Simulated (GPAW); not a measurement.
Write an ASE script for GPAW 26.7.0 that does the following.

- Task: relaxation of cell and atoms
- Functional: BLYP
- Dispersion: D3
- Potentials or basis: PAW data sets generated in the run's folder for this functional
- Cutoff: 600 eV
- Basis: pw
- k mesh: 6 × 6 × 3
- Occupations: fermi-dirac, width 0.05 eV
- Spin: no spin polarisation
- Eigensolver: davidson
- Maxiter: 150
- Optimizer: BFGS
- Fmax: 0.02 eV/Å
- Max steps: 60

The structure of HfS2 lies in HfS2.cif:

```cif
data_HfS2
_cell_length_a 3.63966418
_cell_length_b 3.63966418
_cell_length_c 6.05556247
_cell_angle_alpha 90.00000000
_cell_angle_beta 90.00000000
_cell_angle_gamma 120.00000000
_space_group_name_H-M_alt 'P-3m1'
_space_group_name_Hall '-P 3 2"'
_space_group_IT_number 164
loop_
_space_group_symop_operation_xyz
'x,y,z'
'-x,-y,-z'
'-y,x-y,z'
'y,-x+y,-z'
'-x+y,-x,z'
'x-y,x,-z'
'y,x,-z'
'-y,-x,z'
'x-y,-y,-z'
'-x+y,y,z'
'-x,-x+y,-z'
'x,x-y,z'
loop_
_atom_site_label
_atom_site_type_symbol
_atom_site_symmetry_multiplicity
_atom_site_Wyckoff_symbol
_atom_site_fract_x
_atom_site_fract_y
_atom_site_fract_z
_atom_site_occupancy
Hf1 Hf 1 a 0.0000000000 0.0000000000 0.0000000000 1
S1 S 2 d 0.3333333333 0.6666666667 0.2360479500 1
```

The cell is a database's computed one.

These files were run (other wordings do the same):

run.py

```python
from ase.calculators.mixing import SumCalculator
from ase.filters import FrechetCellFilter
from ase.io import read, write
from ase.optimize import BFGS
from dftd3.ase import DFTD3
from gpaw import GPAW, PW, setup_paths

setup_paths.insert(0, '.')

atoms = read('HfS2.cif')

calc = GPAW(mode=PW(600),
            xc='BLYP',
            kpts={'size': (6, 6, 3), 'gamma': True},
            occupations={'name': 'fermi-dirac', 'width': 0.05},
            nbands=24,
            convergence={'density': 1e-05, 'energy': 1e-05},
            eigensolver='davidson',
            maxiter=150,
            txt='gpaw.txt')
atoms.calc = SumCalculator([calc, DFTD3(method='blyp', damping='d3zero')])
opt = BFGS(FrechetCellFilter(atoms), trajectory='relax.traj', logfile='-')
done = opt.run(fmax=0.02, steps=60)
calc.write('gs.gpw')
write('result.traj', atoms)
print('Converged:', done)
print('Cell:', atoms.cell.cellpar().round(4))
print('Volume:', round(atoms.get_volume(), 4))
print(atoms.get_scaled_positions().round(5))
```

Potentials or basis: PAW data sets generated in the run's folder for this functional, pw.

Command:

```console
$ gpaw-setup -f BLYP Hf S
$ OMP_NUM_THREADS=1 python run.py
```

Results of the run:

* Relaxed volume: 22.75 Å³/atom
* Relaxed cell: a = 3.685 Å, b = 3.685 Å, c = 5.803 Å, α = 90.00°, β = 90.00°, γ = 120.00°
* Space group after relaxing (to 0.05 Å): P-3m1 (No. 164)
* Energy gained by relaxing: 14.7 meV/atom
* Ionic steps: 13
* Pressure after relaxing: 0.0 GPa
* Band gap on the k mesh: 1.07 eV, indirect (least direct gap 1.76 eV)
* Dispersion energy per atom: -0.410 eV

Caveat: the real-space grid changes only in steps as the cell moves; spin-orbit coupling is left out, which moves the levels of the heavy elements; an odd mesh through Γ misses points on the zone boundary, where band edges often lie.

Wall time 4.4 min on 1 thread of Intel(R) Xeon(R) Platinum 8259CL CPU @ 2.50GHz (Skylake/Cascade Lake) (shared host), peak memory 0.29 GiB.
